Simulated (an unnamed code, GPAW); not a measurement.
# CsBrF₆ with GLLB-SC from a Python script

These are simulated results from GPAW 26.7.0, not measurements. The cell began as a measured structure and was relaxed with r2SCAN in plane waves (unnamed code). All runs are without spin polarisation.

The symmetry is R-3 (No. 148, trigonal); conventional cell a = 7.874 Å, c = 7.996 Å, 17.89 Å³ an atom. Around Cs lie 12 F at 3.13–3.27 Å; around Br lie 6 F at 1.88 Å; around F lie 1 Br at 1.88 Å and 2 Cs at 3.13–3.27 Å.

GLLB-SC is a model potential. Its fundamental gap is the Kohn-Sham gap plus a derivative discontinuity, which the script evaluates at the band edges among the listed k points. Its total energy isn't variational and serves nothing here.

Input script:

```python
import json
from ase import Atoms
from gpaw import GPAW, PW, FermiDirac

atoms = Atoms(['Cs', 'Br', 'F', 'F', 'F', 'F', 'F', 'F'],
              cell=[[3.937093, 2.273082, 2.665225], [-3.937093, 2.273082, 2.665225], [-0.0, -4.546163, 2.665225]],
              scaled_positions=[[0.5, 0.5, 0.5], [-0.0, -0.0, 0.0], [0.076198, 0.810558, 0.699592], [0.699592, 0.076198, 0.810558], [0.810558, 0.699592, 0.076198], [0.923802, 0.189442, 0.300408], [0.300408, 0.923802, 0.189442], [0.189442, 0.300408, 0.923802]],
              pbc=True)
calc = GPAW(mode=PW(400), xc='GLLBSC', kpts={'size': (4, 4, 4), 'gamma': True},
            occupations=FermiDirac(0.02), maxiter=100, legacy_gpaw=True, txt='gpaw.txt')
atoms.calc = calc
res = {'energy': atoms.get_potential_energy(force_consistent=True)}
res['electrons'] = calc.get_number_of_electrons()
res['k'] = calc.get_ibz_k_points().tolist()
res['levels'] = [calc.get_eigenvalues(kpt=i).tolist() for i in range(len(res['k']))]
points = [[0.0, 0.0, 0.0], [0.5, 0.0, 0.0], [0.5, -0.5, 0.5], [0.395799, -0.604201, 0.395799], [0.5, -0.5, 0.0], [0.0, 0.0, 0.5]]
bands = calc.fixed_density(kpts=points, symmetry='off', nbands=round(res['electrons']) // 2 + 6, convergence={'bands': -2}, txt='bands.txt')
res['points'] = [bands.get_eigenvalues(kpt=i).tolist() for i in range(len(points))]
homo, lumo = bands.get_homo_lumo()
potential = calc.hamiltonian.xc.response.calculate_discontinuity_potential(homo, lumo)
res['discontinuity'] = bands.hamiltonian.xc.response.calculate_discontinuity(potential)
json.dump(res, open('results.json', 'w'))
print('free energy (eV):', round(res['energy'], 5))
```

Command: `python run.py`.

The log gpaw.txt, trimmed of paths, versions and times, then the last line on the terminal. An iter line gives the energy in eV and the logarithms of the changes of orbitals (plane waves alone) and density (c: converged):

```
___ ___ ___ _ _ _
 |   |   |_  | | | |

 | | | | | . | | | |

 |__ |  _|___|_____|  26.7.0
 |___|_|

Input parameters:
  kpts: {gamma: True,
         size: (4, 4, 4)}
  maxiter: 100
  mode: {ecut: 400.0,
         name: pw}
  occupations: {fixmagmom: False,
                name: fermi-dirac,
                width: 0.02}
  xc: GLLBSC

System changes: positions, numbers, cell, pbc, initial_charges, initial_magmoms

Initialize ...

species:
  Cs:
    name:    Caesium
    Z:       55.0
    valence: 9
    core:    46
    charge:  0.0  # [|e|]
    compensation charges:
      type: gauss
      rc: 0.33  # [Å]
      lmax: 2
    cutoffs:
      filter: 2.06  # [Å]
      core: 2.51  # [Å]
    projectors
    | kind |    occ | energy [eV] | rcut [Å] |

    |------|--------|-------------|----------|

    |   5s |  2.000 |     -26.300 |    1.164 |

    |   6s |  1.000 |      -2.756 |    1.164 |

    |   5p |  6.000 |     -13.212 |    1.058 |

    |    p |        |      13.999 |    1.058 |

    |    d |        |       0.000 |    1.058 |

    Using partial waves for Cs as LCAO basis

  Br:
    name:    Bromine
    Z:       35.0
    valence: 7
    core:    28
    charge:  0.0  # [|e|]
    compensation charges:
      type: gauss
      rc: 0.35  # [Å]
      lmax: 2
    cutoffs:
      filter: 1.98  # [Å]
      core: 2.38  # [Å]
    projectors
    | kind |    occ | energy [eV] | rcut [Å] |

    |------|--------|-------------|----------|

    |   4s |  2.000 |     -23.401 |    1.111 |

    |   4p |  5.000 |     -11.410 |    1.111 |

    |    s |        |       3.810 |    1.111 |

    |    p |        |      15.801 |    1.111 |

    |    d |        |       0.000 |    1.111 |

    Using partial waves for Br as LCAO basis

  F:
    name:    Fluorine
    Z:       9.0
    valence: 7
    core:    2
    charge:  0.0  # [|e|]
    compensation charges:
      type: gauss
      rc: 0.20  # [Å]
      lmax: 2
    cutoffs:
      filter: 1.14  # [Å]
      core: 0.74  # [Å]
    projectors
    | kind |    occ | energy [eV] | rcut [Å] |

    |------|--------|-------------|----------|

    |   2s |  2.000 |     -36.122 |    0.635 |

    |   2p |  5.000 |     -16.598 |    0.635 |

    |    s |        |      -8.911 |    0.635 |

    |    p |        |      10.613 |    0.635 |

    |    d |        |       0.000 |    0.635 |

    Using partial waves for F as LCAO basis

Reference energy: -298803.216127  # eV

Spin-paired calculation

Convergence criteria:
 Maximum [total energy] change in last 3 cyles: 0.0005 eV / valence electron
 Maximum integral of absolute [dens]ity change: 0.0001 electrons / valence electron
 Maximum integral of absolute [eigenst]ate change: 4e-08 eV^2 / valence electron
 Maximum number of scf [iter]ations: 100
 (Square brackets indicate name in SCF output, whereas a 'c' in
 the SCF output indicates the quantity has converged.)

Symmetries present (total): 2

  ( 1  0  0)  (-1  0  0)
  ( 0  1  0)  ( 0 -1  0)
  ( 0  0  1)  ( 0  0 -1)

64 k-points: 4 x 4 x 4 Monkhorst-Pack grid + [1/8,1/8,1/8]
36 k-points in the irreducible part of the Brillouin zone
       k-points in crystal coordinates                weights
   0:     0.00000000    0.00000000    0.00000000          1/64
   1:     0.00000000    0.00000000    0.25000000          2/64
   2:     0.00000000    0.00000000    0.50000000          1/64
   3:     0.00000000    0.25000000   -0.25000000          2/64
   4:     0.00000000    0.25000000    0.00000000          2/64
   5:     0.00000000    0.25000000    0.25000000          2/64
   6:     0.00000000    0.25000000    0.50000000          2/64
   7:     0.00000000    0.50000000    0.00000000          1/64
   8:     0.00000000    0.50000000    0.25000000          2/64
   9:     0.00000000    0.50000000    0.50000000          1/64
          ...
  35:     0.50000000    0.50000000    0.50000000          1/64

Wave functions: Plane wave expansion
  Cutoff energy: 400.000 eV
  Number of coefficients (min, max): 2576, 2619
  Pulay-stress correction: 0.000000 eV/Ang^3 (de/decut=0.000000)
  Using FFTW library
  ScaLapack parameters: grid=1x1, blocksize=None
  Wavefunction extrapolation:
    Improved wavefunction reuse through dual PAW basis

Occupation numbers: Fermi-Dirac:
  width: 0.0200  # eV

Eigensolver
   Davidson(niter=2)

Densities:
  Coarse grid: 25*25*25 grid
  Fine grid: 50*50*50 grid
  Total Charge: 0.000000

Density mixing:
  Method: separate
  Backend: msr1
  Linear mixing parameter: 0.05
  old densities: 10
  Width of damping distribution: 1.1
  Damping of long wavelength oscillations: 20

Hamiltonian:
  XC and Coulomb potentials evaluated on a 50*50*50 grid
  Using the GLLBSC Exchange-Correlation functional
  External potential:
    NoExternalPotential

XC parameters: GLLBSC functional being used consists of
  -----------------------------------------------------------------------
  | Weight | Module     | Description                                   |

  -----------------------------------------------------------------------
  |  1.000 | SCREENING  | GGA_X_PBE_SOL with 2 nearest neighbor stencil |

  |  1.000 | RESPONSE   | eps=0.0500 eV                                 |

  |  1.000 | XC         | GGA_C_PBE_SOL with 2 nearest neighbor stencil |

  -----------------------------------------------------------------------

Total number of cores used: 1

Number of atoms: 8
Number of atomic orbitals: 33
Number of bands in calculation: 33
Number of valence electrons: 58
Bands to converge: occupied

... initialized

Initializing position-dependent things.

Density initialized from atomic densities
Creating initial wave functions:
  33 bands from LCAO basis set
Positions:
   0 Cs     0.000000    0.000001    3.997838    ( 0.0000,  0.0000,  0.0000)
   1 Br     0.000000    0.000000    0.000000    ( 0.0000,  0.0000,  0.0000)
   2 F     -2.891244   -1.164790    4.227974    ( 0.0000,  0.0000,  0.0000)
   3 F      2.454360   -1.921495    4.227974    ( 0.0000,  0.0000,  0.0000)
   4 F      0.436883    3.086286    4.227974    ( 0.0000,  0.0000,  0.0000)
   5 F      2.891244    1.164791    3.767701    ( 0.0000,  0.0000,  0.0000)
   6 F     -2.454360    1.921496    3.767701    ( 0.0000,  0.0000,  0.0000)
   7 F     -0.436883   -3.086285    3.767701    ( 0.0000,  0.0000,  0.0000)

Unit cell:
           periodic     x           y           z      points  spacing
  1. axis:    yes    3.937093    2.273082    2.665225    25     0.2075
  2. axis:    yes   -3.937093    2.273082    2.665225    25     0.2075
  3. axis:    yes   -0.000000   -4.546163    2.665225    25     0.2075

  Lengths:   5.269822   5.269822   5.269822
  Angles:   96.679873  96.679873  96.679869

Effective grid spacing dv^(1/3) = 0.2092

iter:   1   -33.185868
iter:   2   -30.950635   -0.99  -1.02
iter:   3   -19.355463   -0.50  -1.04
iter:   4   -19.861524   -1.84  -1.30
iter:   5   -19.084351   -1.30  -1.50
iter:   6   -19.059893   -2.11  -1.48
iter:   7   -18.492863   -2.35  -2.02
iter:   8   -18.907322   -2.98  -2.05
iter:   9   -18.914083   -4.04  -2.55
iter:  10   -18.931499c  -4.47  -2.87
iter:  11   -18.930382c  -5.60  -3.32
iter:  12   -18.932928c  -5.71  -3.48
iter:  13   -18.934562c  -6.92  -4.06c
iter:  14   -18.935041c  -6.80  -4.31c
iter:  15   -18.935137c  -7.47c -4.18c

Converged after 15 iterations.

Energy contributions relative to reference atoms: (reference = -298803.216127)

Kinetic:        -12.997646
Potential:      +24.221843
External:        +0.000000
XC:             -32.083989
Entropy (-ST):   -0.000000
Local:           +1.924655
SIC:             +0.000000
--------------------------
Free energy:    -18.935137
Extrapolated:   -18.935137

GLLBSC response reference energy: -3.02290 eV (from HOMO)

Showing only first 2 kpts
 Kpt  Band  Eigenvalues  Occupancy
  0    27     -4.76287    2.00000
  0    28     -3.26195    2.00000
  0    29      1.71432    0.00000
  0    30      1.71432    0.00000

  1    27     -4.68662    2.00000
  1    28     -3.13030    2.00000
  1    29      1.64490    0.00000
  1    30      1.68043    0.00000

Fermi level: -0.83178

Gap: 4.605 eV
Transition (v -> c):
  (s=0, k=2, n=28, [0.00, 0.00, 0.50]) -> (s=0, k=2, n=29, [0.00, 0.00, 0.50])
No difference between direct/indirect transitions

free energy (eV): -18.93514
```

The gap in the log is over the mesh alone; results.json adds the listed points. GLLB-SC gives a gap of 6.08 eV (4.605 eV Kohn-Sham over the listed points plus 1.471 eV discontinuity). On the same cell, plane-wave PBE (unnamed code, 6×6×6 k points and the special points) gives a gap of 4.10 eV and r2SCAN a gap of 4.33 eV; on shared hosts these took about 12 and 28 core-seconds on the 8-atom cell. Spin-orbit coupling, left out in all these runs, can cut or reorder the gap by tenths of an eV, up to about 1 eV with Pb or Bi.

The runs are scalar-relativistic, without spin-orbit coupling.
